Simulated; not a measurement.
A run of the program:

File input.yaml:

```yaml
crystal:
  lattice:
    - [0.0, 2.97239522, 2.97239522]
    - [2.97239522, 0.0, 2.97239522]
    - [2.97239522, 2.97239522, 0.0]
  atoms:
    - { symbol: Te, position: [0.5, 0.5, 0.5] }
    - { symbol: Mg, position: [0.0, 0.0, 0.0] }
hamiltonian:
  xc:
    exchange: hjs_pbesol
    correlation: pbesol
    exx: { coeff: 0.25, omega: 0.207 }
  pseudopotentials: { kind: paw }
kpoints:
  mp_grid: { grid: [4, 4, 4] }
scf:
  occupations: { method: fermi_dirac, width: 0.05 }
output:
  forces: true
  stress: true
  eigenvalues: true
relax:
  f_tol: 0.01
  max_steps: 40
  cell: { stress_tol: 0.05 }
```

Potentials or basis: built-in PAW.

Command:

```console
$ dft run input.yaml --threads 2 --pin off --max-ram 5632MiB --backend cpu --events-out ev --progress --plain --runs-dir out
```

Hardware: 2 threads of Arm Neoverse V1, on a shared host.

Problem. Estimate the wall time of this run.

Solution. Run time: 28 s on 2 threads of Arm Neoverse V1, on a shared host, peak memory 0.67 GiB. Counts: scf iterations 52, plane waves 965, k points 8, bands 17, ion steps 4.
